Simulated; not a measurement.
## InSb under strains and displacements

These are results of DFT PBEsol, scalar-relativistic, plane waves, PAW, not measurements.

Settings: cutoff 420 eV, Γ-centred mesh 12×12×12 on the computed 2-atom cell, Gaussian smearing of 0.10 eV; no spin polarisation.

Reference cell:

```
In Sb
1.0
     0.00000    3.07351    3.07351
     3.07351    0.00000    3.07351
     3.07351    3.07351    0.00000
In Sb
1 1
Direct
  0.00000 0.00000 0.00000
  0.50000 0.50000 0.50000
```

Each variant moves atoms of this cell by the vectors given, if any (Å), and then applies a symmetric strain (tensor components, Cartesian axes). The reference cell isn't relaxed at this level. Energies are per atom at zero smearing, counted from the lowest variant. Pressure is positive in compression.

1. strain (xx yy zz yz xz xy, %) -2.51 -2.51 -2.51 0.00 0.00 0.00
2. strain (xx yy zz yz xz xy, %) -0.35 -0.35 -0.35 0.00 0.00 0.00
3. strain (xx yy zz yz xz xy, %) 0.54 0.54 0.54 0.00 0.00 0.00

```csv
result,ΔE (meV/atom),P (GPa)
A,0.0,1.29
B,6.4,-2.22
C,20.0,-3.34
```

**Question.** Which variant gave which result?

**Answer.** A is 1, B is 2, C is 3. The pressure falls as the cell grows: from the smallest volume to the largest the variants are 1, 2, 3.

This rock-salt form isn't the usual stable structure of the compound.

Timing: 3 timed runs behind this (PBEsol single point; inputs of 2 atoms) took 8 to 10 s of wall time each, on one thread (processor not recorded). Launch command: `dft run input.yaml --threads 1 --pin off --max-ram 1331MiB --backend cpu --events-out ev --progress --plain --runs-dir out`. The program was a development build.
